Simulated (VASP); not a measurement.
Runs of VASP 6.6.1 on YS. Symmetry: Fm-3m, No. 225, cubic system. The conventional cell has a = 5.487 Å, b = 5.487 Å, c = 5.487 Å, α = 90.00°, β = 90.00°, γ = 90.00°. Y (site symmetry m-3m) has 6 S at 2.74 Å as nearest neighbours. Around S (site symmetry m-3m) lie 6 Y at 2.74 Å. 

```csv
task,cell,pressure (GPa),moment (μB)
relaxation of cell and atoms,relaxed,0.0,0.00
single point,a relaxed cell with its volume scaled by 0.91,(a),0.00
single point,a relaxed cell with its volume scaled by 0.97,3.4,0.00
single point,a relaxed cell with its volume scaled by 1.09,-7.4,0.00
```

Alike in all rows: level PBEsol; potentials or basis VASP PAW PBE potentials, release 64 (Y_sv, S); spin non-collinear, zero start, SOC; k mesh 10 × 10 × 10; cutoff (eV) 520; smearing gaussian 0.02 eV.

Q: Estimate the missing entries.

A: (a) 11.9.

Caveats: the PAW data sets were made with another functional, which shifts forces and pressure a little.

Cost: 4 timed runs behind this (inputs of 2 atoms) needed 42 s to 1.9 min of wall time each, on 4 MPI ranks of Intel Xeon 6975P-C (Granite Rapids). The hosts were shared with other jobs, which can slow a run.
